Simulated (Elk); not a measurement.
# Cu L3-edge absorption of TmCu

```
Tm Cu
1.0
     3.38449    0.00000    0.00000
     0.00000    3.38449    0.00000
     0.00000    0.00000    3.38449
Tm Cu
1 1
Cartesian
  1.6922 1.6922 1.6922
  0.0000 0.0000 0.0000
```

Atoms are numbered in the order listed.

Conventional cell: a = 3.384 Å, b = 3.384 Å, c = 3.384 Å, α = 90.00°, β = 90.00°, γ = 90.00°. Tm (atom 1) has 8 Cu at 2.93 Å as nearest neighbours. Around Cu (atom 2) lie 8 Tm at 2.93 Å.

Structure from Materials Project entry mp-985 (possibly hypothetical), not relaxed further.

Semilocal functionals without a Hubbard term describe localised f shells poorly; where the shell is localised, the real material differs.

Runs of this kind can end on a higher state of the open shell or of the magnetic order, so this needn't be the ground state of the method.

Computed with DFT, PBE, all-electron APW+lo, Dirac cores, scalar-relativistic bands with second-variational spin-orbit coupling in Elk 11.2.3 with local patches.

Sampling and basis: a Γ-centred 9×9×9 k mesh, Fermi–Dirac smearing of 0.272 eV, R·Kmax = 8 on the mean sphere radius, lmax = 10, spin-polarised from start moments Tm1 up, magnetisation along z, ending with a spin moment of 0.84 μB in the cell; no run of a second program bears this one out, and levels, gaps and moments can depend on Elk's basis and start; Elk's second-variational spin–orbit coupling lacks p1/2 local orbitals, so p splittings of heavy atoms come out low, by 10 to 20 %.

The Cu 2p shell is put among the bands by a local orbital, and Im ε is summed over dipole transitions between independent particles: no core hole and no many-body shifts, Lorentzian width 0.27 eV, then smoothed by a Gaussian of σ = 0.45 eV. The mean is that of the xx, yy and zz components. Energies count from the threshold (the core level to the lowest empty state), 908 eV on the Kohn–Sham scale; measured edges lie higher. Transitions from the deeper spin–orbit partner start 20.2 eV higher and lie outside the range shown. Heights depend on the basis, and the smearing of the occupations adds weight just under the threshold. Peak positions grow less certain, by 1 to 2 eV, past some 12 eV over an onset, and fine ripples come from the finite k mesh.

Intensity scaled to 100 at the maximum of the mean:

| E − threshold (eV) | mean |
| --- | --- |
| -1.4 | 9 |
| -0.4 | 35 |
| 0.6 | 77 |
| 1.6 | 95 |
| 2.6 | 67 |
| 3.6 | 66 |
| 4.6 | 79 |
| 5.6 | 66 |
| 6.5 | 37 |
| 7.5 | 22 |
| 8.5 | 30 |
| 9.5 | 42 |
| 10.5 | 52 |
| 11.5 | 59 |
| 12.5 | 53 |
| 13.5 | 50 |
| 14.5 | 50 |
| 15.5 | 42 |
| 16.5 | 47 |
| 17.5 | 56 |

(1) List the distinct peaks of the mean spectrum (prominence of 5 units or more within this range), on the full energy grid.

Results:

(1) 1.2 eV (100), 4.8 eV (81), 11.5 eV (59).

Cost: the Elk run behind this (2 atoms in its input) took 7.2 min on one thread (processor not recorded).
